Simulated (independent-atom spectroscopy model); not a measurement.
Data sheet for InHg from an independent-atom model

Density 10.799 g/cm³ (from a cell in the Crystallography Open Database); formula mass 315 g/mol; mass fractions In 36.4 %, Hg 63.6 %.

**Photoelectron survey.** Simulated survey. Each area is atoms × Dirac-Hartree-Slater cross section × dipole angular factor (unpolarised light) × TPP-2M mean free path, with flat transmission and tabulated elemental binding energies, so there are no chemical shifts. The TPP-2M gap parameter is set to 0, which shortens the paths if the solid is an insulator. Listed are full shells bound by more than 14 eV, with kinetic energy above 150 eV and area above 1 % of the strongest (a doublet is listed only if both partners pass the cuts on binding and kinetic energy, and then whole if its stronger partner passes 1 %); Auger lines and the 2s levels of N, O and F are left out, and shallow levels are bands in real solids.

Conditions: photon energy 1253.6 eV, 45° between source and analyser.

| binding energy (eV) | assignment | relative intensity |
| --- | --- | --- |
| 16.9 | In 4d5/2 | 12.1 |
| 17.7 | In 4d3/2 | 8.4 |
| 64.5 | Hg 5p3/2 | 8.4 |
| 73.5 | In 4p | 17.6 |
| 83.1 | Hg 5p1/2 | 3.2 |
| 99.9 | Hg 4f7/2 | 100.0 |
| 104.0 | Hg 4f5/2 | 78.2 |
| 122.9 | In 4s | 4.9 |
| 127.0 | Hg 5s | 3.2 |
| 358.8 | Hg 4d5/2 | 75.5 |
| 378.2 | Hg 4d3/2 | 51.1 |
| 443.9 | In 3d5/2 | 91.1 |
| 451.4 | In 3d3/2 | 62.3 |
| 576.6 | Hg 4p3/2 | 29.4 |
| 665.3 | In 3p3/2 | 39.5 |
| 680.2 | Hg 4p1/2 | 8.5 |
| 703.2 | In 3p1/2 | 18.2 |
| 802.2 | Hg 4s | 6.4 |
| 827.2 | In 3s | 10.3 |

**Core-loss edges.** Calculated core-loss signals from Born partial cross sections, each subshell integrated from its own tabulated edge; fine structure, white lines and giant resonances are missing. Listed are K, p, d and f edges from 35 to 3200 eV; where a pair is split by more than 0.35 of the window only the lower edge is given, and overlap of windows is ignored.

Conditions: 200 keV beam, collection semi-angle 20 mrad, window 100 eV.

```tsv
edge (eV)	assignment	relative intensity	cross section (b)
64	Hg O2,3	100.0	74200
74	In N2,3	52.2	38700
100	Hg N6,7	30.4	22600
359	Hg N4,5	3.5	2570
444	In M4,5	17.6	13000
577	Hg N3	1.0	755
665	In M3	1.4	1060
2295	Hg M5	0.21	157
2847	Hg M3	0.047	35.0
```

**Photon attenuation.** Computed as the mass-weighted sum of elemental attenuation coefficients from the Elam tables.

| hν (keV) | μ/ρ (cm²/g) | half-value layer (mm) | photo (%) | coherent (%) | incoherent (%) |
| --- | --- | --- | --- | --- | --- |
| 1.79 | 1699 | 0.000378 | 99.4 | 0.6 | 0.0 |
| 5 | 733.0 | 0.000876 | 99.1 | 0.9 | 0.0 |
| 15 | 123.1 | 0.00522 | 97.8 | 2.2 | 0.1 |
| 37.5 | 18.17 | 0.0353 | 95.1 | 4.4 | 0.5 |
| 40 | 15.35 | 0.0418 | 94.6 | 4.8 | 0.6 |
| 59 | 5.511 | 0.116 | 90.9 | 7.2 | 1.9 |
| 80 | 2.495 | 0.257 | 86.1 | 9.7 | 4.2 |
| 200 | 0.7167 | 0.896 | 80.1 | 6.8 | 13.1 |
| 300 | 0.3026 | 2.12 | 64.7 | 7.6 | 27.7 |
| 511 | 0.1293 | 4.96 | 39.9 | 6.5 | 53.6 |

**X-ray fluorescence.** Simulated primary fluorescence of a thick homogeneous sample (Sherman equation, xraylib cascade cross sections); no secondary enhancement or detector response. Only a fixed set of main lines is modelled (Kα, Kβ; from Sc Lℓ, Lη, Lα, Lβ1-4,6,15, Lγ1-3; from Gd Mα and Mβ, which are rough), and Siegbahn partners within 80 eV are merged at their weighted mean. Lines under 1 keV or 0.3 % are left out.

Conditions: 20.216 keV photons, incidence 60°, take-off 40° from the surface.

```
energy (keV)  assignment  relative intensity  depth (μm)
       2.195    Hg Mα1,2                 2.4        0.53
       2.281       Hg Mβ                 1.6        0.58
       3.286    In Lα1,2                0.42        0.44
       8.722       Hg Lℓ                 4.3         2.7
       9.899      Hg Lα2                11.2         3.5
       9.989      Hg Lα1               100.0         3.5
      10.647       Hg Lη                 1.9         4.0
      11.481      Hg Lβ6                 1.8         4.6
      11.561      Hg Lβ4                 8.2         4.6
      11.824      Hg Lβ1                85.8         4.8
      11.923   Hg Lβ2,15                28.9         4.9
      11.992      Hg Lβ3                 9.9         4.9
      13.830      Hg Lγ1                14.6         4.1
      14.158      Hg Lγ2                 1.9         4.3
      14.262      Hg Lγ3                 2.0         3.6
```

The depth is the 1/e sampling depth of each line in this geometry.
